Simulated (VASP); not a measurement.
A run of VASP 6.6.1:

POSCAR

```
Si11C12                                 
1.0
    0.0000000000      6.5370000000      6.5370000000
    4.3580000000      0.0000000000      4.3580000000
    4.3580000000      4.3580000000      0.0000000000
  Si              C             
    11    12
Direct
     0.0018439639697458    0.9979965612098149    0.5002950212974976
     0.0017910721763911    0.4980978851507720    0.0006383656385668
     0.0016816957246531    0.4985638855152474    0.5014850497405799
     0.3313434493720818    0.0005442569572435    0.0023644942322182
     0.3336894944863709    0.9996414003867560    0.5011869306276981
     0.3335949516311539    0.4995069810940725    0.0016809060920721
     0.3337087447833337    0.4991731844639653    0.5012365186759048
     0.6725628032716026    0.9968443383508735    0.9988176467920187
     0.6690695385537814    0.9984652739460366    0.5003606217175200
     0.6689935718992588    0.4982665187671366    0.0008342811909781
     0.6689937322671028    0.4981825811268469    0.5003932709589058
     0.0891327321473978    0.1329894131843245    0.1351350579338208
     0.0907628091435442    0.1322120449412107    0.5988536522272271
     0.0907179986800502    0.5964824229180081    0.1350528981608561
     0.0840674578048526    0.6238911785406763    0.6265620837007309
     0.4224620014115352    0.1210773290773651    0.1228665995990006
     0.4170137393007875    0.1237725303469575    0.6278904049911778
     0.4169177691061369    0.6261178597503578    0.1258901836672995
     0.4189483061276987    0.6232348693031320    0.6252895372660847
     0.7288345566399709    0.1354412123259518    0.1375906187825774
     0.7520254853948258    0.1232075100351082    0.6252281313540251
     0.7519019098132240    0.6232845949419206    0.1254895526015290
     0.7510042162945059    0.6242221676662135    0.6266061727517204
```

INCAR.step1

```
SYSTEM = Si11C12
PREC = Accurate
ENCUT = 450
EDIFF = 1E-5
ISMEAR = 0
SIGMA = 0.03
LREAL = Auto
LASPH = .True.
NELM = 70
ALGO = Normal
ISIF = 2
LWAVE = .True.
ISPIN = 2
MAGMOM = 0 0 0 0 0 0 0 0 0 0 0 0.75 0.75 0.75 0 0 0 0 0 0.75 0 0 0
LORBIT = 11
NUPDOWN = 3
NBANDS = 67
NELECT = 93.0
ISYM = -1
TIME = 0.4
NKRED = 2
GGA = PE
KPAR = 2
```

Contents of INCAR.step2:

```
SYSTEM = Si11C12
PREC = Accurate
ENCUT = 450
EDIFF = 1E-4
ISMEAR = 0
SIGMA = 0.03
LREAL = Auto
LASPH = .True.
NELM = 70
ALGO = Damped
ISIF = 2
LWAVE = .False.
LCHARG = .False.
ISPIN = 2
MAGMOM = 0 0 0 0 0 0 0 0 0 0 0 0.75 0.75 0.75 0 0 0 0 0 0.75 0 0 0
LORBIT = 11
NUPDOWN = 3
GGA = PE
LHFCALC = .True.
HFSCREEN = 0.2
PRECFOCK = Fast
NBANDS = 67
NELECT = 93.0
ISYM = -1
TIME = 0.4
NKRED = 2
ISTART = 1
KPAR = 2
```

The input KPOINTS:

```
Automatic mesh
0
Gamma
  2 2 2
  0 0 0
```

Potentials or basis: VASP PAW PBE potentials, release 64 (Si, C).

Command:

```bash
$ cat potpaw_PBE.64/Si/POTCAR potpaw_PBE.64/C/POTCAR > POTCAR
$ cp INCAR.step1 INCAR
$ mpirun -np 4 vasp_std > vasp.out
$ cp INCAR.step2 INCAR
$ mpirun -np 4 vasp_std > vasp.out
```

Hardware: 4 MPI ranks on Intel(R) Xeon(R) Platinum 8488C (Sapphire Rapids), with other jobs on the host.

Question: Estimate the wall time of this run.

Answer: Wall time 6.1 min on 4 MPI ranks on Intel(R) Xeon(R) Platinum 8488C (Sapphire Rapids), on a shared host, peak memory 0.6 GiB a rank. Counts: scf iterations 15, k points 8.
